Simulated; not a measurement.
## TaAl3 under changes of volume

One of the cells (15.751 Å³/atom); the others are scaled copies at fixed shape and fractional positions:

```xyz
4
Lattice="-1.9206 1.9206 4.2701 1.9206 -1.9206 4.2701 1.9206 1.9206 -4.2701" Properties=species:S:1:pos:R:3 pbc="T T T"
Ta    0.0000    0.0000    4.2701
Al    1.9206    0.0000    2.1351
Al    0.0000    1.9206    2.1351
Al    0.0000    0.0000    0.0000
```

* Program: an electronic-structure code
* Functional: r2SCAN
* Potentials or basis: all-electron LAPW, scalar-relativistic
* Cutoff: 205 eV (chosen from the basis error)
* Basis error allowed: 0.002 eV/atom
* k mesh: 10 × 10 × 10
* Occupations: fermi-dirac, width 0.05 eV
* Spin: no spin polarisation

```tsv
volume (Å³/atom)	energy over the lowest point (meV/atom)	pressure (GPa)
14.806	20.90	8.6
15.121	?	?
15.436	0.78	1.9
15.751	0.00	-1.0
16.066	4.64	-3.6
16.381	14.17	-6.0
16.696	28.15	-8.1
```

What does the run at 15.121 Å³/atom give?

Energy over the lowest point 7.52 meV/atom; pressure 5.1 GPa.

Worked out: A Birch-Murnaghan fit of order 3 (a polynomial in V^(-2/3)) to the other rows has its minimum at 15.64 Å³/atom with B0 = V·E''(V) = 142 GPa and B' = 3.9 at fixed shape and positions, which overstates the stiffness. It gives 7.54 meV/atom at 15.121 Å³/atom, against the run's 7.52, and -dE/dV = 5.1 GPa, against 5.1.

Energies are extrapolated to zero smearing.

Time and hardware: 7 timed runs behind this (r2SCAN single point; inputs of 4 atoms) took 25 to 28 s of wall time each (median 27 s), on 2 threads of Arm Neoverse V2. Launch command: `dft run input.yaml --threads 2 --pin off --max-ram 8192MiB --backend cpu --events-out ev --progress --plain --runs-dir out`. The hosts were shared, and the program was a development build.
